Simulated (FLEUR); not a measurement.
Crystal: SbAs.

```xyz
2
Lattice="2.0327 1.1736 3.7166 -2.0327 1.1736 3.7166 0.0000 -2.3472 3.7166" Properties=species:S:1:pos:R:3 pbc="T T T"
Sb    0.0000    0.0000    8.5954
As    0.0000    0.0000    2.5544
```

The cell is a database's computed one.

* Program: FLEUR MaX-R8.1 (later development tree)
* Task: single point
* Functional: PBE
* Potentials or basis: all-electron
* Basis: FLAPW
* Kmax: 4.36 1/bohr
* k mesh: 8 × 8 × 8
* Occupations: fermi-dirac, width 0.05 eV
* Spin: no spin polarisation
* Gmax: 13.5 1/bohr
* Muffin-tin radii: Sb 2.38, As 2.25 bohr
* lmax: Sb 10, As 9
* Local orbitals a species: Sb 6, As 6
* Max iterations: 60
* Mixing factor: 0.05
* Mixer: Anderson
* Mixer history: 15
* Density convergence: 1e-05 me/bohr^3

On this cell: largest force 0.164 eV/Å; band gap on the k mesh none (metal or under the smearing width).

The same run follows on a disturbed copy (atoms moved at random, drawn with an rms of 0.05 Å):

```
CELL_PARAMETERS angstrom
2.03271 1.17359 3.71659
-2.03271 1.17359 3.71659
0.00000 -2.34718 3.71659
ATOMIC_POSITIONS crystal
Sb 0.77321 0.74806 0.78539
As 0.22505 0.23383 0.22833
```

Task: What does the disturbed cell give?

Result: The energy (extrapolated to zero smearing) moves by +6.9 meV/atom; largest force 0.363 eV/Å; band gap on the k mesh none (metal or under the smearing width).

Forces on the atoms (eV/Å):
```
Sb  -0.277  0.219 -0.084
As   0.277 -0.219  0.084
```

Cost: of two timed runs behind this (PBE single point; inputs of 2 atoms), the shorter took 5.8 min of wall time and the longer 30 min, on one thread of Arm Neoverse V1. Launch command: `inpgen -f crystal.txt -profile fastHighL; fleur_MPI`. The hosts were shared, so the times are rough.
